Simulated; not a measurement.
Crystal: Tc.

```xyz
2
Lattice="2.7400 0.0000 0.0000 -1.3700 2.3729 0.0000 0.0000 0.0000 4.3980" Properties=species:S:1:pos:R:3 pbc="T T T"
Tc    1.3700    0.7910    3.2985
Tc    0.0000    1.5819    1.0995
```

Base run:

| Item | Value |
| --- | --- |
| Program | unnamed code |
| Functional | LDA |
| Potentials or basis | all-electron LAPW, scalar-relativistic |
| Cutoff | 261 eV (chosen from the basis error) |
| Basis error allowed | 0.001 eV/atom |
| k mesh | 11 × 11 × 6 |
| Occupations | gaussian, width 0.05 eV |
| Spin | no spin polarisation |

Its results: band gap on the k mesh none (metal or under the smearing width); pressure -11.9 GPa.

Task: The run is repeated on the same cell with these changes: functional from LDA to r2SCAN; occupations from gaussian, width 0.05 eV to tetrahedron. What comes out?

Result: Band gap on the k mesh none (metal or under the smearing width); pressure -2.0 GPa.

Caveats: the program warned that the printed levels may be off, so bands, gaps and densities of states are rough (some runs); with tetrahedron occupations forces and stress needn't match the slope of the energy (some runs).

Of two timed runs behind this (inputs of 2 atoms), the shorter took 21 s of wall time and the longer 29 s, on one thread of Intel Xeon at 2.7 GHz. For example: LDA single point, 29 s. The hosts were shared, so the times are rough. The program was a development build.
